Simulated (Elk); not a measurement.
## Sb: equation of state with LDA

The system is Sb.

```
Sb
1.0
     0.00000    2.37124    2.37124
     2.37124    0.00000    2.37124
     2.37124    2.37124    0.00000
Sb
1
Direct
  0.00000 0.00000 0.00000
```

This isn't the form of Sb at room conditions, which is rhombohedral.

* Program: Elk 11.2.3 (patched build)
* Task: equation of state
* Functional: LDA
* Potentials or basis: APW+lo converged
* rgkmax: 10
* k mesh: 10 × 10 × 10
* Occupations: fermi-dirac, width 0.05 eV
* Spin: no spin polarisation

The equilibrium volume is 25.71 Å³/atom. The bulk modulus is 66 GPa. The pressure derivative of the bulk modulus is 3.3.

Energy against volume, from the lowest point:
| volume (Å³/atom) | energy (meV/atom) |
| --- | --- |
| 25.066 | 3.31 |
| 25.599 | 0.00 |
| 26.133 | 1.32 |
| 26.666 | 6.93 |
| 27.199 | 16.38 |
| 27.733 | 29.45 |
| 28.266 | 45.73 |

All runs of the series together: 100 s on 2 threads of Arm Neoverse V1 (shared host).

Spin-orbit coupling is left out, which matters for the levels of Sb.
